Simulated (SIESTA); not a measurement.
Crystal: CuI.

```
CELL_PARAMETERS angstrom
4.31000 0.00000 0.00000
-2.15500 3.73257 0.00000
0.00000 0.00000 7.09000
ATOMIC_POSITIONS crystal
I 0.66667 0.33333 0.88500
I 0.33333 0.66667 0.38500
Cu 0.66667 0.33333 0.50000
Cu 0.33333 0.66667 0.00000
```

Measurements of this composition are mostly on another form, of space group No. 216.

Program: SIESTA 5.4.2. Alike in all runs: no spin polarisation; cell as given; k mesh 7 × 7 × 4; smearing fermi-dirac 0.05 eV; grid cutoff 800 Ry; energy shift 0.003 Ry.

**Question.** Order these runs on this cell by their pressure, lowest first.
A. level PBEsol; potentials or basis PseudoDojo 0.4 standard (PBEsol files), DZP (energy shift 0.003 Ry; two zetas on semicore shells)
B. level LDA; potentials or basis PseudoDojo 0.4 standard (LDA files), DZP (energy shift 0.003 Ry; two zetas on semicore shells)
C. level PBE; potentials or basis PseudoDojo 0.4 standard (PBE files), DZP (energy shift 0.003 Ry; two zetas on semicore shells)

**Answer.** B (-4.2 GPa), A (-2.4 GPa), C (0.6 GPa).

Caveats: short orbitals over semicore shells can move pressures by several GPa; the basis of atomic orbitals isn't converged, which shifts pressures, moduli and gaps.

Wall-clock times with 4 atoms in the input: PBE single point, 37 s on one thread of Arm Neoverse V2; LDA band structure, 41 s on one thread of Arm Neoverse V1; PBEsol band structure, 47 s on one thread of Arm Neoverse V1. Launch command: `siesta < CuI.fdf > CuI.out 2>&1`. This isn't a like-for-like benchmark. The hosts were shared with other jobs, which can slow a run.
